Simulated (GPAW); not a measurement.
# SnS2 (Berndtite-2T) (P-3m1) in GPAW: settings compared

One crystal, SnS2 (Berndtite-2T), is run at these levels: LDA, PBE, PBEint, PBEsol; tasks: band structure.

All numbers are computed with GPAW 26.7.0; they aren't measurements. Logs are shortened: lines on timing, memory, paths and dates and some standing lists are left out, and cuts for length are marked. The log counts tension as positive stress, the text compression.

### 1 The structure

It takes space group P-3m1 (No. 164, trigonal). The conventional cell has a = 3.639 Å, b = 3.639 Å, c = 5.868 Å, α = 90.00°, β = 90.00°, γ = 120.00°. Sn (site symmetry -3m) has 6 S at 2.56 Å as nearest neighbours. S (site symmetry 3m) has 3 Sn at 2.56 Å as nearest neighbours.

### 2 Band structure, LDA

File run.py:

```python
from ase.dft.bandgap import bandgap
from ase.io import read, write
from ase.units import GPa
from gpaw import GPAW, PW, setup_paths

setup_paths.insert(0, '.')

atoms = read('SnS2.cif')

calc = GPAW(mode=PW(600),
            xc='LDA',
            kpts={'size': (6, 6, 3), 'gamma': True},
            occupations={'name': 'fermi-dirac', 'width': 0.05},
            setups={'S': 'jth', 'Sn': 'jth'},
            nbands=-11,
            convergence={'density': 1e-05, 'energy': 1e-05},
            maxiter=150,
            txt='gpaw.txt')
atoms.calc = calc
energy = atoms.get_potential_energy()
forces = atoms.get_forces()
stress = atoms.get_stress()
calc.write('gs.gpw')
write('result.traj', atoms)
print(f'Energy: {energy:.6f} eV')
print('Forces (eV/A):')
print(forces.round(4))
print('Stress (GPa):', (stress / GPa).round(3))
print('Fermi level:', round(calc.get_fermi_level(), 4), 'eV')
print(f'Gap: {bandgap(calc)[0]:.4f} eV, direct: {bandgap(calc, direct=True)[0]:.4f} eV')

path = atoms.cell.bandpath('GMKGALHA,LM,KH', npoints=80, eps=1e-4)
bs_calc = calc.fixed_density(kpts=path, symmetry='off', nbands=-23,
                             convergence={'bands': 'CBM+6.0', 'eigenstates': 1e-6}, txt='bands.txt')
bs = bs_calc.band_structure()
bs.write('bs.json')
print(f'Gap on the path: {bandgap(bs_calc)[0]:.4f} eV')
```

File SnS2.cif:

```cif
data_SnS2
_cell_length_a 3.63900000
_cell_length_b 3.63900000
_cell_length_c 5.86800000
_cell_angle_alpha 90.00000000
_cell_angle_beta 90.00000000
_cell_angle_gamma 120.00000000
_space_group_name_H-M_alt 'P1'
_space_group_name_Hall 'P 1'
_space_group_IT_number 1
loop_
_space_group_symop_operation_xyz
'x,y,z'
loop_
_atom_site_label
_atom_site_type_symbol
_atom_site_symmetry_multiplicity
_atom_site_Wyckoff_symbol
_atom_site_fract_x
_atom_site_fract_y
_atom_site_fract_z
_atom_site_occupancy
Sn1 Sn 1 a 0.0000000000 0.0000000000 0.0000000000 1
S1 S 1 a 0.6666666667 0.3333333333 0.7500000000 1
S2 S 1 a 0.3333333333 0.6666666667 0.2500000000 1
```

Potentials or basis: JTH PAW 2.0, LDA, pw.

Launch:

```bash
$ OMP_NUM_THREADS=1 python run.py
```

gpaw.txt:

```text
__  _  _
 | _ |_)|_||  |
 |__||  | ||/\| - 26.7.0

Input parameters:
  mode=PW(ecut=600.0),
  convergence={'density': 1e-05, 'energy': 1e-05},
  kpts=MonkhorstPack(size=(6, 6, 3), gamma=True),
  maxiter=150,
  nbands=-11,
  occupations=Occupations(name='fermi-dirac', width=0.05),
  setups={'S': 'jth', 'Sn': 'jth'},
  xc=XC(name='LDA')

Diagonalizing LCAO Hamiltonian
Converting LCAO to pw mode

            S

         S

       Sn

Atoms  # Å, Bohr magnetons
|   | symbol |         x |        y |        z |    initial magnetic moments |
|---|--------|-----------|----------|----------|-----------------------------|
| 0 |     Sn |  0.000000 | 0.000000 | 0.000000 | ( 0.0000,  0.0000,  0.0000) |
| 1 |      S |  1.819500 | 1.050489 | 4.401000 | ( 0.0000,  0.0000,  0.0000) |
| 2 |      S | -0.000000 | 2.100978 | 1.467000 | ( 0.0000,  0.0000,  0.0000) |

Unit cell  # Å
| periodic |         x |        y |        z |  lengths |     angles |
|----------|-----------|----------|----------|----------|------------|
|      yes |  3.639000 | 0.000000 | 0.000000 | 3.639000 |  90.000000 |
|      yes | -1.819500 | 3.151466 | 0.000000 | 3.639000 |  90.000000 |
|      yes |  0.000000 | 0.000000 | 5.868000 | 5.868000 | 120.000000 |

Number of symmetries: 12
Symmetry operations  # r_c * U_cc + t_c -> r_c
|    | kind |            matrix            |
|----|------|------------------------------|
|  0 |  σ   |  1, 1, 0,  0,-1, 0,  0, 0, 1 |
|  1 |  S6  |  1, 1, 0, -1, 0, 0,  0, 0,-1 |
|  2 |  E   |  1, 0, 0,  0, 1, 0,  0, 0, 1 |
|  3 |  C2  |  1, 0, 0, -1,-1, 0,  0, 0,-1 |
|  4 |  C2  |  0, 1, 0,  1, 0, 0,  0, 0,-1 |
|  5 |  C3  |  0, 1, 0, -1,-1, 0,  0, 0, 1 |
|  6 |  S6  |  0,-1, 0,  1, 1, 0,  0, 0,-1 |
|  7 |  σ   |  0,-1, 0, -1, 0, 0,  0, 0, 1 |
|  8 |  σ   | -1, 0, 0,  1, 1, 0,  0, 0, 1 |
|  9 |  i   | -1, 0, 0,  0,-1, 0,  0, 0,-1 |
| 10 |  C3  | -1,-1, 0,  1, 0, 0,  0, 0, 1 |
| 11 |  C2  | -1,-1, 0,  0, 1, 0,  0, 0,-1 |

BZ-sampling:
  Number of BZ points: 108
  Number of IBZ points: 17

  Monkhorst-Pack size: [6, 6, 3]
  Monkhorst-Pack shift: [0.08333333333333333, 0.08333333333333333, 0.0]

K-points  # in reciprocal-cell coordinates
|     |                                coordinates |     weight |
|-----|--------------------------------------------|------------|
|   0 | (  0.00000000,   0.00000000,   0.00000000) | 0.00925926 |
|   1 | (  0.00000000,   0.00000000,   0.33333333) | 0.01851852 |
|   2 | (  0.16666667,   0.00000000,  -0.33333333) | 0.05555556 |
|   3 | (  0.16666667,   0.00000000,   0.00000000) | 0.05555556 |
|   4 | (  0.16666667,   0.00000000,   0.33333333) | 0.05555556 |
|   5 | (  0.33333333,  -0.16666667,   0.00000000) | 0.05555556 |
|   6 | (  0.33333333,  -0.16666667,   0.33333333) | 0.11111111 |
|   7 | (  0.33333333,   0.00000000,  -0.33333333) | 0.05555556 |
|   8 | (  0.33333333,   0.00000000,   0.00000000) | 0.05555556 |
|   9 | (  0.33333333,   0.00000000,   0.33333333) | 0.05555556 |
| ... |                                            |            |
|  16 | (  0.50000000,   0.50000000,   0.33333333) | 0.05555556 |

Plane wave coefficients: 2297
Cutoff: 600.0 eV

Spin-components: 1 (collinear spins)
Bands:           24
Projectors:      14
Spin-degeneracy: 2
Datatype:        complex128

Parallelization:
  kpt:    1
  domain: 1
  band:   1

Density:
  Valence electrons: 26.0
  Components: 1
  Grid points: [21 21 35]
  Charge: 0.0  # |e|

Potential:
  Grid points: [21 21 35]

species:
  Sn:
    name:    Tin
    Z:       50.0
    valence: 14
    core:    36
    charge:  0.0  # [|e|]
    compensation charges:
      type: bessel
      rc: 0.74  # [Å]
      lmax: 2
    cutoffs:
      filter: 1.33  # [Å]
      core: 2.37  # [Å]
    projectors
    | kind |    occ | energy [eV] | rcut [Å] |
    |------|--------|-------------|----------|
    |   5s |  2.000 |     -10.811 |    1.171 |
    |    s |        |      27.211 |    1.060 |
    |   5p |  2.000 |      -3.868 |    1.329 |
    |    p |        |      47.620 |    1.329 |
    |   4d | 10.000 |     -25.904 |    0.953 |
    |    d |        |      13.606 |    0.953 |

    Using partial waves for Sn as LCAO basis

  S:
    name:    Sulfur
    Z:       16.0
    valence: 6
    core:    10
    charge:  0.0  # [|e|]
    compensation charges:
      type: sinc
      rc: 0.74  # [Å]
      lmax: 2
    cutoffs:
      filter: 1.01  # [Å]
      core: 1.67  # [Å]
    projectors
    | kind |    occ | energy [eV] | rcut [Å] |
    |------|--------|-------------|----------|
    |   3s |  2.000 |     -17.281 |    1.007 |
    |    s |        |      54.423 |    1.007 |
    |   3p |  4.000 |      -7.107 |    1.007 |
    |    p |        |       6.803 |    1.007 |

    Using partial waves for S as LCAO basis

Reference energy: -189596.178831  # eV

eigensolver:
  PPCG
  Converge bands: occupied
  niter=2

density mixing:
  MSR1-Mixer
  Pratt-step length: 0.05
  Maximum mixing coefficient: 0.75
  Old densities: 10
  SVD Regularization: 0.005
  Good broyden scale: 1.0
  Trust region scale: 1.0
  Backstep threshold: 4.0
  History deletion threshold: 6.0
  Fourier metric: weight=20.0, sigma=0.015

occupation numbers:
  Fermi-Dirac:
    width: 0.0500  # eV

poisson solver:
  ecut: 4800.0  # eV

xc functional:
  name: None

convergence criteria:
- Maximum integral of absolute [dens]ity change: 1e-05 electrons / valence electron
- Maximum [total energy] change in last 3 cyles: 1e-05 eV / valence electron
- Maximum integral of absolute [eigenst]ate change: 4e-08 eV^2 / valence electron
maximum number of iterations: 150

SCF iterations
|iter     | |      energy | eigst |  dens |
|---------|-|-------------|-------|-------|
|iter:   1| |  -15.649670 | -0.10 |       |
|iter:   2| |  -15.566137 | -1.35 | -1.16 |
|iter:   3| |  -15.167834 | -1.61 | -1.20 |
|iter:   4| |  -15.126406 | -2.61 | -1.62 |
|iter:   5| |  -15.124013 | -3.57 | -2.01 |
|iter:   6| |  -15.123070 | -4.01 | -2.35 |
|iter:   7| |  -15.123065 | -5.28 | -3.32 |
|iter:   8| |  -15.123065c| -6.50 | -3.85 |
|iter:   9| |  -15.123065c| -7.73c| -4.57 |
|iter:  10| |  -15.123065c| -8.44c| -5.32c|

Converged in 10 steps
Energy contributions relative to reference atoms: (reference = -189596.178831)

Energy contributions:
  Kinetic:          18.670397
  Coulomb:         -16.464444
  Zero:             -0.326022
  External:          0.000000
  Xc:              -17.002995
  Entropy:          -0.000001
  Spinorbit:         0.000000
  ----------------------------
  Free energy:     -15.123065
  Extrapolated:    -15.123065

dipole moment: (-11.698953, -20.263182, -37.729848)  # |e|*Ang

Fermi level: 5.567
Eigenvalues  # (at kpt = [0.000, 0.000, 0.000])
| band index |      eig [eV] | occ [0-2] |
|------------|---------------|-----------|
|          0 |       -15.959 |     2.000 |
|        ... |               |           |
|          5 |        -8.960 |     2.000 |
|          6 |        -6.814 |     2.000 |
|          7 |        -0.821 |     2.000 |
|          8 |         4.274 |     2.000 |
|          9 |         4.274 |     2.000 |
|         10 |         4.588 |     2.000 |
|         11 |         4.588 |     2.000 |
|         12 |         4.949 |     2.000 |
|         13 |         6.673 |     0.000 |
|         14 |         8.389 |     0.000 |
|         15 |        10.221 |     0.000 |
|         16 |        10.221 |     0.000 |
|         17 |        13.749 |     0.000 |
|         18 |        14.377 |     0.000 |
|         19 |        14.377 |     0.000 |
|         20 |        15.258 |     0.000 |
|        ... |               |           |
|         23 |        16.322 |     0.000 |

Gap: 1.249 eV
Transition (v -> c):
  (s=0, k=0, n=12, [0.00, 0.00, 0.00]) -> (s=0, k=16, n=13, [0.50, 0.50, 0.33])
Direct/indirect transitions are different
Direct gap: 1.724 eV
Transition at: (s=0, k=0, n=12, [0.00, 0.00, 0.00])

Forces  # eV/Ang
|        x |        y |        z |
|----------|----------|----------|
|  0.00000 |  0.00000 |  0.00000 |  # Sn   0
|  0.00000 |  0.00000 |  0.03540 |  # S    1
| -0.00000 | -0.00000 | -0.03540 |  # S    2

Stress tensor  # eV/Ang^3
|         x |        y |        z |
|-----------|----------|----------|
|  0.005176 | 0.000000 | 0.000000 |
| -0.000000 | 0.005176 | 0.000000 |
|  0.000000 | 0.000000 | 0.006180 |

# Writing to gs.gpw (mode='')
```

It took 73 s on 1 thread of AMD EPYC 7B13 (Zen 3), shared host; peak memory 0.33 GiB.

Results:

* Free energy: -15.1231 eV
* Pressure: -0.9 GPa
* Largest force: 0.035 eV/Å
* Band gap on the k mesh: 1.25 eV, indirect (least direct gap 1.72 eV)
* Band gap along the path: 1.24 eV, indirect (least direct gap 1.72 eV)

Forces on the atoms (eV/Å):
```
Sn   0.000  0.000  0.000
S    0.000  0.000  0.035
S    0.000  0.000 -0.035
```

Levels at the corners of the path, in eV from the valence-band top:
```
point  band 10  band 11  band 12  band 13  band 14  band 15  band 16  band 17
    Γ    -0.69    -0.37    -0.37    -0.01     1.71     3.43     5.26     5.26
    M    -2.83    -2.63    -1.12    -0.30     1.56     4.25     5.74     5.95
    K    -3.65    -3.31    -1.49    -1.49     1.84     6.83     6.83     7.59
    Γ    -0.69    -0.37    -0.37    -0.01     1.71     3.43     5.26     5.26
    A    -0.78    -0.78    -0.23    -0.23     2.95     3.50     4.99     4.99
    L    -2.47    -1.86    -0.78    -0.67     1.32     4.46     5.31     6.24
    H    -4.19    -3.71    -0.37    -0.37     2.94     5.15     5.15     6.89
    A    -0.78    -0.78    -0.23    -0.23     2.95     3.50     4.99     4.99
    L    -2.47    -1.86    -0.78    -0.67     1.32     4.46     5.31     6.24
    M    -2.83    -2.63    -1.12    -0.30     1.56     4.25     5.74     5.95
    K    -3.65    -3.31    -1.49    -1.49     1.84     6.83     6.83     7.59
    H    -4.19    -3.71    -0.37    -0.37     2.94     5.15     5.15     6.89
```

Caveat: the program truncates these outside data sets; spin-orbit coupling is left out, which moves the levels of the heavy elements.

### 3 Band structure, PBE

File run.py:

```python
from ase import Atoms
from ase.dft.bandgap import bandgap
from ase.io import write
from gpaw import GPAW

atoms = Atoms(['Sn', 'S', 'S'],
              cell=[[3.639, 0.0, 0.0],
                    [-1.8195, 3.1514664444, 0.0],
                    [0.0, 0.0, 5.868]],
              scaled_positions=[[0.0, 0.0, 0.0],
                                [0.6666666667, 0.3333333333, 0.75],
                                [0.3333333333, 0.6666666667, 0.25]],
              pbc=True)

calc = GPAW(mode='lcao',
            h=0.16,
            basis='sz(dzp)',
            xc='PBE',
            kpts={'size': (6, 6, 3), 'gamma': True},
            occupations={'name': 'fermi-dirac', 'width': 0.05},
            convergence={'density': 1e-05, 'energy': 1e-05},
            maxiter=150,
            txt='gpaw.txt')
atoms.calc = calc
energy = atoms.get_potential_energy()
forces = atoms.get_forces()
calc.write('gs.gpw')
write('result.traj', atoms)
print(f'Energy: {energy:.6f} eV')
print('Forces (eV/A):')
print(forces.round(4))
print('Fermi level:', round(calc.get_fermi_level(), 4), 'eV')
print(f'Gap: {bandgap(calc)[0]:.4f} eV, direct: {bandgap(calc, direct=True)[0]:.4f} eV')

path = atoms.cell.bandpath('GMKGALHA,LM,KH', npoints=60, eps=1e-4)
bs_calc = calc.fixed_density(kpts=path, symmetry='off', txt='bands.txt')
bs = bs_calc.band_structure()
bs.write('bs.json')
print(f'Gap on the path: {bandgap(bs_calc)[0]:.4f} eV')
```

Potentials or basis: GPAW PAW data sets (gpaw-data 1.2.1), lcao:sz(dzp).

Launch:

```bash
$ OMP_NUM_THREADS=1 python run.py
```

It took 16 s on 1 thread of AMD EPYC 7B13 (Zen 3), shared host; peak memory 0.2 GiB.

These settings aren't checked as converged: the numbers below hold their error.

What came out:

| Quantity | Value |
| --- | --- |
| Free energy | -9.7300 eV |
| Largest force | 1.654 eV/Å |
| Band gap on the k mesh | 1.17 eV, direct |
| Band gap along the path | 1.17 eV, direct |

Caveat: the real-space grid adds noise to forces; spin-orbit coupling is left out, which moves the levels of the heavy elements; this functional lacks dispersion, which binds the layers, so the pressure and a relaxed spacing across them are unreliable; the basis of atomic orbitals isn't converged, which shifts pressures, moduli and gaps.

[end of part 1 of 2]
